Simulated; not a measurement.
A run of the program:

File input.yaml:

```yaml
crystal:
  lattice:
    - [3.589, 0.0, 0.0]
    - [-1.7945, 3.1081651742, 0.0]
    - [0.0, 0.0, 4.911]
  atoms:
    - { symbol: Ca, position: [0.0, 0.0, 0.0] }
    - { symbol: O, position: [0.6666666667, 0.3333333333, 0.2341] }
    - { symbol: O, position: [0.3333333333, 0.6666666667, 0.7659] }
    - { symbol: H, position: [0.6666666667, 0.3333333333, 0.4285] }
    - { symbol: H, position: [0.3333333333, 0.6666666667, 0.5715] }
kpoints:
  mp_grid: { grid: [9, 9, 6] }
  band_path:
    path:
      - [0.0, 0.0, 0.0]
      - [0.5, 0.0, 0.0]
      - [0.3333333333, 0.3333333333, 0.0]
      - [0.0, 0.0, 0.0]
      - [0.0, 0.0, 0.5]
      - [0.5, 0.0, 0.5]
      - [0.3333333333, 0.3333333333, 0.5]
      - [0.0, 0.0, 0.5]
    npoints: 6
scf:
  occupations: { method: fermi_dirac, width: 0.05 }
hamiltonian:
  xc: pbesol
  pseudopotentials: { kind: all_electron, lapw: { basis_error: 0.002 } }
output:
  forces: true
  stress: true
  eigenvalues: true
```

Potentials or basis: all-electron LAPW, scalar-relativistic.

Launch:

```bash
$ dft run input.yaml --threads 4 --pin off --max-ram 12288MiB --backend cpu --events-out ev --progress --plain --runs-dir out
```

Hardware: 4 threads of Intel(R) Xeon(R) Processor @ 2.50GHz (Skylake/Cascade Lake) (shared host).

Task: How long does it take, and how much memory?

Result: Run time: 39 s on 4 threads of Intel(R) Xeon(R) Processor @ 2.50GHz (Skylake/Cascade Lake) (shared host), peak memory 1.1 GiB. Counts: scf iterations 9, plane waves 2555, k points 62, bands 23.
